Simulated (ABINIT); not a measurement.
Runs of ABINIT 10.8.3 (patched build) on SnS2 (Berndtite-2T). It takes space group P-3m1 (No. 164, trigonal). Conventional cell: a = 3.639 Å, b = 3.639 Å, c = 5.868 Å, α = 90.00°, β = 90.00°, γ = 120.00°. Sn (site symmetry -3m) is surrounded by 6 S at 2.56 Å. S (site symmetry 3m) has 3 Sn at 2.56 Å as nearest neighbours. 

| task | level | potentials or basis | k mesh | gap on the mesh (eV) | largest force (eV/Å) |
| --- | --- | --- | --- | --- | --- |
| band structure | PW91 | JTH PAW PBE v2.0 sp | 8 × 8 × 5 | 1.38 | 0.34 |
| band structure | RPBE | JTH PAW PBE v2.0 sp | 8 × 8 × 5 | 1.48 | (b) |
| single point | PBEsol | JTH PAW PBE v2.0 | 10 × 10 × 6 | 1.34 | 0.10 |
| band structure | PBEsol | JTH PAW PBE v2.0 | 8 × 8 × 5 | 1.37 | 0.10 |
| band structure | LDA | JTH PAW LDA v2.0 | 8 × 8 × 5 | 1.28 | - |
| band structure | PBE | JTH PAW PBE v2.0 | 8 × 8 × 5 | 1.46 | (a) |
| band structure | OLYP | JTH PAW PBE v2.0 sp | 8 × 8 × 5 | (c) | 0.10 |
| band structure | LDA-PZ | JTH PAW LDA v2.0 | 8 × 8 × 5 | 1.28 | 0.01 |

Alike in all rows: no spin polarisation; cell as given; cutoff (eV) 544; smearing fermi-dirac 0.05 eV.

Fill in the values left out.

(a) 0.25; (b) 0.35; (c) 1.56.

Caveats: spin-orbit coupling is left out, which moves the levels of the heavy elements; an odd mesh through Γ misses points on the zone boundary, where band edges often lie (some runs); the PAW data sets were made with another functional, which shifts forces and pressure a little (some runs); this set keeps more shells in the core, which shifts pressures and gaps (some runs).

A k mesh can miss the band edges, and the runs leave out spin-orbit coupling on Sn.

The runs don't all hold the same shells in valence.

Cost: 8 timed runs behind this (inputs of 3 atoms) took 56 s to 2.3 min of wall time each (median 85 s), on one thread of Arm Neoverse V1 or Arm Neoverse V2. Among them: RPBE band structure, 56 s; OLYP band structure, 62 s; PBEsol single point, 82 s; LDA-PZ band structure, 87 s; LDA band structure, 2.1 min; PBEsol band structure, 2.3 min. Launch command: `abinit run.abi > log 2>&1`. This isn't a like-for-like benchmark. The hosts were shared with other jobs, which can slow a run.
